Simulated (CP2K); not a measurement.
## InRh under changes of volume

One of the cells (16.323 Å³/atom); the others are scaled copies at fixed shape and fractional positions:

```
CELL_PARAMETERS angstrom
3.19600 0.00000 0.00000
0.00000 3.19600 0.00000
0.00000 0.00000 3.19600
ATOMIC_POSITIONS crystal
In 0.50000 0.50000 0.50000
Rh 0.00000 0.00000 0.00000
```

```yaml
Program: CP2K 2026.2
Functional: PBEsol
Potentials_or_basis: POTENTIAL_UZH In GTH-PBE-q13, Rh GTH-PBE-q17; TZVP-MOLOPT-PBE-GTH basis
Density_cutoff: 6123 eV
k_mesh: 8 × 8 × 8
Occupations: fermi-dirac, width 0.05 eV
Spin: no spin polarisation
```

```csv
volume (Å³/atom),energy over the lowest point (meV/atom),pressure (GPa)
15.343,?,?
15.670,21.86,9.7
15.996,6.76,5.3
16.323,0.00,1.5
16.649,0.62,-1.9
16.976,7.75,-4.9
17.302,20.63,-7.6
```

**Question.** What does the run at 15.343 Å³/atom give?

**Answer.** Energy over the lowest point 46.15 meV/atom; pressure 14.6 GPa.

Worked out: A Birch-Murnaghan fit of order 3 (a polynomial in V^(-2/3)) to the other rows has its minimum at 16.46 Å³/atom with B0 = V·E''(V) = 173 GPa and B' = 5.3. It gives 46.47 meV/atom at 15.343 Å³/atom, against the run's 46.15, and -dE/dV = 14.6 GPa, against 14.6.

Energies are extrapolated to zero smearing.

Caveats: the potentials were made for another functional, which shifts forces and pressure; the basis of atomic orbitals isn't converged, which shifts pressures, moduli and gaps.

Timing: 7 timed runs behind this (PBEsol single point; inputs of 2 atoms) took 73 s to 1.8 min of wall time each (median 87 s), on one thread of Arm Neoverse V2. Launch command: `OMP_NUM_THREADS=1 cp2k.psmp -i inrh_eos.inp -o inrh_eos.out`. The hosts were shared with other jobs, which can slow a run.
